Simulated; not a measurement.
The system is AlRh.

```
Rh Al
1.0
     2.97732    0.00000    0.00000
     0.00000    2.97732    0.00000
     0.00000    0.00000    2.97732
Rh Al
1 1
Direct
  0.50000 0.50000 0.50000
  0.00000 0.00000 0.00000
```

The cell comes from a database or a generator and needn't be the stable form of this composition.

```yaml
Program: an electronic-structure code
Task: relaxation of cell and atoms
Functional: BLYP
Potentials_or_basis: built-in PAW
Cutoff: "420 eV (not typed: the program's choice for these potentials)"
k_mesh: 9 × 9 × 9
Occupations: fermi-dirac, width 0.05 eV
Spin: no spin polarisation
```

At the start: volume 13.20 Å³/atom.

Problem. Where does the relaxation end?

Solution. It ends after 5 steps and the volume is 13.98 Å³/atom (+5.9 %); space group Pm-3m (No. 221, to 0.05 Å).

Step by step:
| step | energy change (eV) | largest force (eV/Å) | volume (Å³) |
| --- | --- | --- | --- |
| 1 | 0.0000 | 0.0000 | 26.39 |
| 2 | -0.0522 | 0.0000 | 28.13 |
| 3 | -0.0529 | 0.0000 | 27.98 |
| 4 | -0.0529 | 0.0000 | 27.96 |
| 5 | -0.0539 | 0.0000 | 27.96 |

Final structure:
```cif
data_structure
_symmetry_space_group_name_H-M 'P 1'
_symmetry_Int_Tables_number 1
_cell_length_a 3.0352
_cell_length_b 3.0352
_cell_length_c 3.0352
_cell_angle_alpha 90.000
_cell_angle_beta 90.000
_cell_angle_gamma 90.000
_cell_volume 27.96
loop_
_atom_site_label
_atom_site_type_symbol
_atom_site_fract_x
_atom_site_fract_y
_atom_site_fract_z
_atom_site_occupancy
Rh1 Rh 0.50000 0.50000 0.50000 1
Al1 Al 0.00000 0.00000 0.00000 1
```

Caveat: the plane-wave basis is chosen anew once the cell has moved, so the energies of steps on either side of that aren't comparable; the PAW data sets come from PBE, with cores solved anew for the run's functional, which leaves a small shift of forces and pressure.

The BLYP cell relaxation behind this (2 atoms in its input) took 1.7 s on 2 threads of Intel Xeon 6975P-C (Granite Rapids), with a peak memory of 0.35 GiB. The command was `dft run input.yaml --threads 2 --pin off --max-ram 5632MiB --backend cpu --events-out ev --progress --plain --runs-dir out`. The host was shared with other jobs. The program was a development build.
